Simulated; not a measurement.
# LiAg: relaxation and properties

An exercise on one series of results from a longer session: the logs are not shown, and one member is left open.

Computed with an electronic-structure code (DFT PBE, scalar-relativistic, plane waves, PAW, unless a step's input says otherwise).

## Starting point

Symmetry: Pm-3m, No. 221, cubic system. The conventional cell has a = 3.168 Å, b = 3.168 Å, c = 3.168 Å, α = 90.00°, β = 90.00°, γ = 90.00°. Around Li (site symmetry m-3m) lie 8 Ag at 2.74 Å. Ag (site symmetry m-3m) is surrounded by 8 Li at 2.74 Å.

Structure file:

```cif
data_structure
_symmetry_space_group_name_H-M 'P 1'
_symmetry_Int_Tables_number 1
_cell_length_a 3.1680
_cell_length_b 3.1680
_cell_length_c 3.1680
_cell_angle_alpha 90.000
_cell_angle_beta 90.000
_cell_angle_gamma 90.000
_cell_volume 31.79
loop_
_atom_site_label
_atom_site_type_symbol
_atom_site_fract_x
_atom_site_fract_y
_atom_site_fract_z
_atom_site_occupancy
Li1 Li 0.00000 0.00000 0.00000 1
Ag1 Ag 0.50000 0.50000 0.50000 1
```

Source of the structure: the Crystallography Open Database.

The first run:

(A quick probe on a coarse mesh, which set the mesh and smearing, is not shown.)

File input.yaml:

```yaml
crystal:
  lattice:
    - [3.168, 0.0, 0.0]
    - [0.0, 3.168, 0.0]
    - [0.0, 0.0, 3.168]
  atoms:
    - { symbol: Li, position: [0.0, 0.0, 0.0] }
    - { symbol: Ag, position: [0.5, 0.5, 0.5] }
basis:
  ecutwfc: 420
kpoints:
  mp_grid: { grid: [14, 14, 14] }
hamiltonian:
  xc: pbe
scf:
  occupations: { method: gaussian, width: 0.1 }
output:
  forces: true
  stress: true
  eigenvalues: true
relax:
  adjacent_minimum: "off"
  f_tol: 0.005
  max_steps: 80
  cell: { stress_tol: 0.05 }
```

On the command line:

```console
dft run input.yaml --threads 1 --pin off --max-ram 2560MiB --backend cpu --events-out ev --progress --plain --runs-dir out
```

Among the steps run: Full relaxation; Bands, states and charges; Back to the database's cell; The cell scaled to 0.97 of its volume; Volume × 1.03; The cell scaled to 0.94 of its volume; Point at V/V0 = 1.06; The cell scaled to 0.91 of its volume; Point at V/V0 = 1.10; The cell scaled to 0.88 of its volume.

One of the session's tables, all rows but one given; the rest of the session is left out.

It belongs to the step «Fit of the equation of state». 

```
volume (Å³/atom)  energy above the lowest point (meV/atom)  pressure (GPa)
          14.141                                      37.4            7.05
          14.623                                      19.7            4.79
          15.105                                       8.2            2.90
          15.587                                       1.9            1.31
          16.069                                       0.0           -0.03
          16.551                                       1.8           -1.17
          17.033                                         ?               ?
          17.676                                      17.4           -3.17
```

Estimate the missing values for volume (Å³/atom) = 17.033.

Worked estimate for «energy above the lowest point (meV/atom)». A straight line through the neighbours (16.551, 1.8) and (17.676, 17.4) gives 1.8 + (17.4 − 1.8) × (17.033 − 16.551) / (17.676 − 16.551) = 8.5; a parabola fitted to 3 rows on both sides gives 6.5.

The run gave: energy above the lowest point (meV/atom): 6.7; pressure (GPa): -2.12. In «energy above the lowest point (meV/atom)» the line misses by +1.8 and the parabola by -0.2.

Wall time of the runs with 2 atoms in the input, where recorded: PBE single point (10 runs), 0.79 to 27 s each; PBE cell relaxation, 9.8 s. They ran on one thread of Arm Neoverse N1 or Arm Neoverse V2. The times give a sense of scale, and aren't a controlled comparison. The hosts were shared, so the times are rough. The program was a development build.
